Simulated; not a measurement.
**TaC: response to strain**

Aim: deform TaC (equal xx and yy strain of -3 %) and compute stress, forces and field gradients with LAPW, PAW and all-electron datasets made for the crystal.

Method: DFT PBE, scalar-relativistic.

## 1. The starting structure

The structure is cubic, space group Fm-3m (No. 225). The conventional cell has a = 4.454 Å, b = 4.454 Å, c = 4.454 Å, α = 90.00°, β = 90.00°, γ = 90.00°. Ta (site symmetry m-3m) is surrounded by 6 C at 2.23 Å. Around C (site symmetry m-3m) lie 6 Ta at 2.23 Å.

Coordinates:

```cif
data_structure
_symmetry_space_group_name_H-M 'P 1'
_symmetry_Int_Tables_number 1
_cell_length_a 3.1495
_cell_length_b 3.1495
_cell_length_c 3.1495
_cell_angle_alpha 60.000
_cell_angle_beta 60.000
_cell_angle_gamma 60.000
_cell_volume 22.09
loop_
_atom_site_label
_atom_site_type_symbol
_atom_site_fract_x
_atom_site_fract_y
_atom_site_fract_z
_atom_site_occupancy
Ta1 Ta 0.00000 0.00000 0.00000 1
C1 C 0.50000 0.50000 0.50000 1
```

Atoms are numbered in the order of the input: Ta1, C2.

## 2. After the deformation

Space group Fm-3m before, I4/mmm after.

## 3. All-electron LAPW

File input.yaml:

```yaml
crystal:
  lattice:
    - [0.0, 2.16019, 2.227]
    - [2.16019, 0.0, 2.227]
    - [2.16019, 2.16019, 0.0]
  atoms:
    - { symbol: Ta, position: [0.0, 0.0, 0.0] }
    - { symbol: C, position: [0.5, 0.5, 0.5] }
kpoints:
  mp_grid: { grid: [13, 13, 13] }
  band_path:
    path:
      - [0.0, 0.0, 0.0]
      - [0.0, 0.5, 0.5]
      - [0.25, 0.75, 0.5]
      - [0.0, 0.5, 0.0]
      - [0.0, 0.0, 0.0]
      - [0.5, 0.5, 0.0]
      - [0.3676125, 0.6323875, 0.0]
      - [-0.3676125, 0.3676125, 0.0]
      - [0.0, 0.0, 0.0]
    npoints: 5
scf:
  occupations: { method: fermi_dirac, width: 0.08 }
hamiltonian:
  xc: pbe
  pseudopotentials: { kind: all_electron, lapw: { basis_error: 0.00025 } }
output:
  forces: true
  stress: true
  eigenvalues: true
```

Run with:

```
$ dft run input.yaml --threads 1 --pin off --max-ram 3072MiB --backend cpu --events-out ev --progress --plain --runs-dir out
```

## 4. PAW with frozen cores

File input.yaml:

```yaml
crystal:
  lattice:
    - [0.0, 2.16019, 2.227]
    - [2.16019, 0.0, 2.227]
    - [2.16019, 2.16019, 0.0]
  atoms:
    - { symbol: Ta, position: [0.0, 0.0, 0.0] }
    - { symbol: C, position: [0.5, 0.5, 0.5] }
kpoints:
  mp_grid: { grid: [13, 13, 13] }
scf:
  occupations: { method: fermi_dirac, width: 0.08 }
hamiltonian:
  xc: pbe
  pseudopotentials: { kind: paw }
output:
  forces: true
  stress: true
  eigenvalues: true
  efg: { contact_densities: true }
```

## 5. Datasets made for this crystal

input.yaml, as its differences from that of step 4:

```diff
@@ -14,3 +14,3 @@
   xc: pbe
-  pseudopotentials: { kind: paw }
+  pseudopotentials: { kind: all_electron, datasets: crystal }
 output:
```

(Steps that only read results are left out.)

Q: Predict the outcome of this session. Wanted: pressure; largest shear or deviatoric stress.

As calculated:

```
                                 quantity                                              value
                                 pressure  LAPW 29.07, PAW 29.40, crystal datasets 29.08 GPa
largest shear or deviatoric stress (LAPW)                                          16.98 GPa
```

What this shows: The largest part of the stress beyond the pressure is 16.98 GPa in size, in the zz component; the atoms are carried along and not relaxed. No run of the undeformed cell stands beside it, so the pressure holds what the given cell had before the change. PAW: stress within 0.40 GPa of LAPW. Crystal datasets: stress within 0.01 GPa of LAPW. Spin-orbit coupling is left out, though the cell holds Ta; in elements this heavy it can shift bands and gaps by tenths of an eV.

Run times: 3 timed runs behind this (inputs of 2 atoms) took 5.2 to 80 s of wall time each, on one thread of Arm Neoverse V1. The hosts were shared with other jobs. The program was a development build.
